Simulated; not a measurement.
Clean, relaxed (100) surface of WO$_{2}$, space group P4_2/mnm (No. 136) (top face towards +c; atoms held fixed, by place in the list: 1, 2, 3, 4, 5, 6):

```yaml
crystal:
  lattice:
    - [2.70000, 0.00000, 0.00000]
    - [0.00000, 4.99667, 0.00000]
    - [0.00000, 0.00000, 26.68907]
  atoms:
    - { symbol: O, position: [0.50000, 0.21955, 0.31848] }
    - { symbol: W, position: [0.00000, 0.00000, 0.35959] }
    - { symbol: O, position: [0.50000, 0.78045, 0.40069] }
    - { symbol: O, position: [0.00000, 0.28045, 0.41209] }
    - { symbol: W, position: [0.50000, 0.50000, 0.45320] }
    - { symbol: O, position: [0.00000, 0.71955, 0.49430] }
    - { symbol: O, position: [0.50000, 0.22115, 0.50754] }
    - { symbol: W, position: [0.00000, 0.99440, 0.54620] }
    - { symbol: O, position: [0.50000, 0.76895, 0.58929] }
    - { symbol: O, position: [0.00000, 0.24733, 0.60668] }
    - { symbol: W, position: [0.50000, 0.49561, 0.63744] }
    - { symbol: O, position: [0.00000, 0.54576, 0.68915] }
```

Computed with DFT PBE, scalar-relativistic, plane waves, PAW. Cutoff 420 eV; k points 11×6×1 on the computed 12-atom cell (Γ-centred); Gaussian smearing, width 0.10 eV; no spin polarisation. The cell repeats along c with a dipole correction in the vacuum.

F (atom) is adsorbed on the top face, one adsorbate per 13.5 Å², and relaxed from 2 starting sites (fractions of a and b). The adsorption energy is E(slab + adsorbate) − E(slab) − E(free adsorbate, spin-polarised where open-shell). Heights count from the highest slab atom after relaxation. Δφ is the top face's. Δp counts per cell along +c. Bonded neighbours lie within 1.25 times the sum of covalent radii (1.35 for H) and, on that scale, within 12 % of the closest. With the adsorbate the cell is lengthened along c to keep the vacuum.

```csv
start,ends at,E_ads (eV),height (Å),shortest contact,Δφ (eV),Δp (e·Å)
"top (O) at (0.00, 0.55)","(0.00, 0.29), 2 bonded neighbours (W), largest slab move 1.2 Å",-4.20,0.46,F–W 2.12 Å,+0.33,-0.025
"hollow (O-O) at (0.50, 0.05), 1.0 Å under the top layer","(0.50, 0.22), 1 bonded neighbour (W), largest slab move 0.8 Å",-4.85,0.24,F–W 1.85 Å,+0.80,-0.061
```

Among the sites tried, the lowest end comes from the hollow (O-O) at (0.50, 0.05), 1.0 Å under the top layer start; other sites may lie lower.

Each end is the local minimum or symmetric point that its start leads to. Where slab atoms move by over 1 Å the face has restacked or been rebuilt, which that row's energy includes.

Spin polarisation was left out, and a magnetic state may lie lower.

Wall time of the runs, where recorded: PBE cell relaxation (6 atoms), 89 s on one thread; PBE relaxation (3 runs, 12 to 13 atoms), 2.5 to 17 min each on 2 threads; PBE single point, 8 min on one thread. They ran on various Arm Neoverse and Intel Xeon processors (where recorded). Launch command of the longest: `dft run input.yaml --threads 2 --pin off --max-ram 5120MiB --backend cpu --events-out ev --progress --plain --runs-dir out`. This isn't a like-for-like benchmark. Some hosts were shared, and the program was a development build.
